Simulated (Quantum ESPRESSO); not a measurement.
# LiB (P6_3/mmc) in Quantum ESPRESSO: single point with PBE

Aim: the single point of LiB with PBE.

Everything below comes from runs of Quantum ESPRESSO 7.5. Logs are shortened: lines on timing, memory, paths and dates and some standing lists are left out, and cuts for length are marked.

## (1) Starting point

Symmetry: P6_3/mmc, No. 194, hexagonal system. Conventional cell: a = 4.010 Å, b = 4.010 Å, c = 3.095 Å, α = 90.00°, β = 90.00°, γ = 120.00°. B (site symmetry -6m2) has 2 B at 1.55 Å as nearest neighbours. Around Li (site symmetry -6m2) lie 3 B at 2.32 Å.

The cell comes from a database or a generator and needn't be the stable form of this composition.

## (2) Single point, PBE

Contents of run.py:

```python
import numpy as np
from ase.calculators.espresso import Espresso, EspressoProfile
import spglib
from ase import Atoms
from ase.io import read

atoms = read('LiB.cif')
cell, pos, num = spglib.standardize_cell((atoms.cell[:], atoms.get_scaled_positions(), atoms.numbers), to_primitive=True, symprec=1e-4)
atoms = Atoms(numbers=num, cell=cell, scaled_positions=pos, pbc=True)

input_data = {
    'control': {'calculation': 'scf', 'prefix': 'pwscf', 'outdir': './tmp', 'tprnfor': True, 'tstress': True, 'disk_io': 'nowf'},
    'system': {'ecutwfc': 55.0, 'ecutrho': 440.0, 'nbnd': 12, 'occupations': 'smearing', 'smearing': 'fd', 'degauss': 0.00367493},
    'electrons': {'conv_thr': 8e-10, 'electron_maxstep': 120, 'mixing_beta': 0.5},
}
pseudopotentials = {'B': 'b_pbe_v1.4.uspp.F.UPF', 'Li': 'li_pbe_v1.4.uspp.F.UPF'}
profile = EspressoProfile(command='pw.x', pseudo_dir='pseudo')
dft = Espresso(profile=profile, input_data=input_data, pseudopotentials=pseudopotentials, kpts=(8, 8, 9), koffset=(0, 0, 0))
atoms.calc = dft

print(f'energy {atoms.get_potential_energy():.8f} eV')
print('forces (eV/A)')
print(np.round(atoms.get_forces(), 6))
print('stress (eV/A^3, Voigt)')
print(np.round(atoms.get_stress(), 8))
print(f'Fermi level {dft.get_fermi_level():.4f} eV')
```

Contents of LiB.cif:

```cif
data_LiB
_cell_length_a 4.00970383
_cell_length_b 4.00970383
_cell_length_c 3.09538022
_cell_angle_alpha 90.00000000
_cell_angle_beta 90.00000000
_cell_angle_gamma 120.00000000
_space_group_name_H-M_alt 'P6_3/mmc'
_space_group_name_Hall '-P 6c 2c'
_space_group_IT_number 194
loop_
_space_group_symop_operation_xyz
'x,y,z'
'-x,-y,-z'
'x-y,x,z+1/2'
'-x+y,-x,-z+1/2'
'-y,x-y,z'
'y,-x+y,-z'
'-x,-y,z+1/2'
'x,y,-z+1/2'
'-x+y,-x,z'
'x-y,x,-z'
'y,-x+y,z+1/2'
'-y,x-y,-z+1/2'
'-y,-x,-z+1/2'
'y,x,z+1/2'
'-x,-x+y,-z'
'x,x-y,z'
'-x+y,y,-z+1/2'
'x-y,-y,z+1/2'
'y,x,-z'
'-y,-x,z'
'x,x-y,-z+1/2'
'-x,-x+y,z+1/2'
'x-y,-y,-z'
'-x+y,y,z'
loop_
_atom_site_label
_atom_site_type_symbol
_atom_site_symmetry_multiplicity
_atom_site_Wyckoff_symbol
_atom_site_fract_x
_atom_site_fract_y
_atom_site_fract_z
_atom_site_occupancy
B1 B 2 b 0.0000000000 0.0000000000 0.7500000000 1
Li1 Li 2 c 0.6666666667 0.3333333333 0.7500000000 1
```

Potentials or basis: SSSP 1.3 efficiency PBE.

The run is started by

```bash
OMP_NUM_THREADS=1 python run.py
```

The program printed:

```text
energy -568.43264368 eV
forces (eV/A)
[[ 0. -0. -0.]
 [ 0.  0.  0.]
 [-0. -0. -0.]
 [ 0.  0.  0.]]
stress (eV/A^3, Voigt)
[ 0.00065373  0.00065373 -0.01485028  0.          0.          0.        ]
Fermi level 4.4085 eV
```

espresso.pwi:

```text
&CONTROL
   calculation      = 'scf'
   tstress          = .true.
   tprnfor          = .true.
   outdir           = './tmp'
   prefix           = 'pwscf'
   disk_io          = 'nowf'
   pseudo_dir       = 'pseudo'
/
&SYSTEM
   nbnd             = 12
   ecutwfc          = 55.0
   ecutrho          = 440.0
   occupations      = 'smearing'
   degauss          = 0.00367493
   smearing         = 'fd'
   ntyp             = 2
   nat              = 4
   ibrav            = 0
/
&ELECTRONS
   electron_maxstep = 120
   conv_thr         = 8e-10
   mixing_beta      = 0.5
/
&IONS
/
&CELL
/
&FCP
/
&RISM
/
ATOMIC_SPECIES
B 10.81 b_pbe_v1.4.uspp.F.UPF
Li 6.94 li_pbe_v1.4.uspp.F.UPF

K_POINTS automatic
8 8 9  0 0 0

CELL_PARAMETERS angstrom
4.00970383000000 0.00000000000000 0.00000000000000
-2.00485191500000 3.47250537843176 0.00000000000000
0.00000000000000 0.00000000000000 3.09538022000000

ATOMIC_POSITIONS angstrom
B 0.0000000000 0.0000000000 2.3215351650  
B 0.0000000000 0.0000000000 0.7738450550  
Li 2.0048519150 1.1575017928 2.3215351650  
Li -0.0000000000 2.3150035856 0.7738450550
```

espresso.pwo:

```text
This program is part of the open-source Quantum ESPRESSO suite
     for quantum simulation of materials; please cite
         "P. Giannozzi et al., J. Phys.:Condens. Matter 21 395502 (2009);
         "P. Giannozzi et al., J. Phys.:Condens. Matter 29 465901 (2017);
         "P. Giannozzi et al., J. Chem. Phys. 152 154105 (2020);
     in publications or presentations arising from this work. More details at

Warning: card &CELL ignored
Warning: card &FCP ignored
Warning: card &RISM ignored

     Message from routine setup:
     using ibrav=0 with symmetry is DISCOURAGED, use correct ibrav instead

     G-vector sticks info
     --------------------
     sticks:   dense  smooth     PW     G-vecs:    dense   smooth      PW
     Sum        1735     859    253                45285    16017    2595

     Using Slab Decomposition

     bravais-lattice index     =            0
     lattice parameter (alat)  =       7.5772  a.u.
     unit-cell volume          =     290.8478 (a.u.)^3
     number of atoms/cell      =            4
     number of atomic types    =            2
     number of electrons       =        12.00
     number of Kohn-Sham states=           12
     kinetic-energy cutoff     =      55.0000  Ry
     charge density cutoff     =     440.0000  Ry
     scf convergence threshold =      8.0E-10
     mixing beta               =       0.5000
     number of iterations used =            8  plain     mixing
     Exchange-correlation=  SLA  PW   PBX  PBC
                           (   1   4   3   4   0   0   0)

     celldm(1)=   7.577242  celldm(2)=   0.000000  celldm(3)=   0.000000
     celldm(4)=   0.000000  celldm(5)=   0.000000  celldm(6)=   0.000000

     crystal axes: (cart. coord. in units of alat)
               a(1) = (   1.000000   0.000000   0.000000 )
               a(2) = (  -0.500000   0.866025   0.000000 )
               a(3) = (   0.000000   0.000000   0.771972 )

     reciprocal axes: (cart. coord. in units 2 pi/alat)
               b(1) = (  1.000000  0.577350 -0.000000 )
               b(2) = (  0.000000  1.154701  0.000000 )
               b(3) = (  0.000000 -0.000000  1.295383 )

     PseudoPot. # 1 for B  read from file:
[... 31 lines left out ...]
         1        B      tau(   1) = (   0.0000000   0.0000000   0.5789792  )
         2        B      tau(   2) = (   0.0000000   0.0000000   0.1929931  )
         3        Li     tau(   3) = (   0.5000000   0.2886751   0.5789792  )
         4        Li     tau(   4) = (  -0.0000000   0.5773503   0.1929931  )

     number of k points=    50  Fermi-Dirac smearing, width (Ry)=  0.0037
                       cart. coord. in units 2pi/alat
        k(    1) = (   0.0000000   0.0000000   0.0000000), wk =   0.0034722
        k(    2) = (   0.0000000   0.0000000   0.1439315), wk =   0.0069444
        k(    3) = (   0.0000000   0.0000000   0.2878630), wk =   0.0069444
        k(    4) = (   0.0000000   0.0000000   0.4317944), wk =   0.0069444
        k(    5) = (   0.0000000   0.0000000   0.5757259), wk =   0.0069444
        k(    6) = (   0.0000000   0.1443376   0.0000000), wk =   0.0208333
[... 42 lines left out ...]
        k(   49) = (   0.2500000   0.5773503   0.4317944), wk =   0.0416667
        k(   50) = (   0.2500000   0.5773503   0.5757259), wk =   0.0416667

     Dense  grid:    45285 G-vectors     FFT dimensions: (  54,  54,  40)

     Smooth grid:    16017 G-vectors     FFT dimensions: (  36,  36,  30)

     Initial potential from superposition of free atoms

     starting charge      11.0980, renormalised to      12.0000
     Starting wfcs are   18 randomized atomic wfcs

     Self-consistent Calculation

     iteration #  1     ecut=    55.00 Ry     beta= 0.50
     Davidson diagonalization with overlap
     ethr =  1.00E-02,  avg # of iterations =  2.8

     total energy              =     -41.72643117 Ry
     estimated scf accuracy    <       0.29745183 Ry
[... 57 lines left out ...]
     iteration # 10     ecut=    55.00 Ry     beta= 0.50
     Davidson diagonalization with overlap
     ethr =  1.30E-11,  avg # of iterations =  1.0

     End of self-consistent calculation

          k = 0.0000 0.0000 0.0000 (  1999 PWs)   bands (ev):

   -41.6849 -41.6321  -5.9677   0.7282   2.0769   2.0769   7.4330   8.2255
     8.2255  10.2000  14.1289  14.1289
[... 243 lines left out ...]
   -41.6532 -41.6519  -3.4148  -2.4164   2.3459   2.7297   4.5651   5.0058
    11.0544  11.4084  13.1689  13.5360

     the Fermi energy is     4.4085 ev

!    total energy              =     -41.77903237 Ry
     estimated scf accuracy    <          3.5E-10 Ry
     smearing contrib. (-TS)   =      -0.00050448 Ry
     internal energy E=F+TS    =     -41.77852789 Ry

     The total energy is F=E-TS. E is the sum of the following terms:
     one-electron contribution =     -13.72566421 Ry
     hartree contribution      =       7.88825538 Ry
     xc contribution           =     -12.76358501 Ry
     ewald contribution        =     -23.17753405 Ry

     convergence has been achieved in  10 iterations

     Forces acting on atoms (cartesian axes, Ry/au):

     atom    1 type  1   force =     0.00000000   -0.00000000   -0.00000000
     atom    2 type  1   force =     0.00000000    0.00000000    0.00000000
     atom    3 type  2   force =    -0.00000000   -0.00000000   -0.00000000
     atom    4 type  2   force =     0.00000000    0.00000000    0.00000000

     Total force =     0.000000     Total SCF correction =     0.000000

     Computing stress (Cartesian axis) and pressure

          total   stress  (Ry/bohr**3)                   (kbar)     P=        7.23
  -0.00000712  -0.00000000  -0.00000000           -1.05       -0.00       -0.00
  -0.00000000  -0.00000712  -0.00000000           -0.00       -1.05       -0.00
   0.00000000   0.00000000   0.00016174            0.00        0.00       23.79

=------------------------------------------------------------------------------=
   JOB DONE.
=------------------------------------------------------------------------------=
```

It took 22 s on 1 thread of Arm Neoverse V1, shared host; peak memory 0.1 GiB.

What came out:

```
Free energy            : -568.4327 eV
Pressure               : 0.7 GPa
Band gap on the k mesh : none (metal or under the smearing width)
```

## (3) The reference run

An earlier run on the cell as given: functional PBE; potentials or basis SSSP 1.3 efficiency PBE; cutoff 748 eV; density cutoff 5987 eV; k mesh 8 × 8 × 9; occupations fermi-dirac, width 0.05 eV; no spin polarisation.

* Pressure: 0.7 GPa
* Band gap on the k mesh: none (metal or under the smearing width)
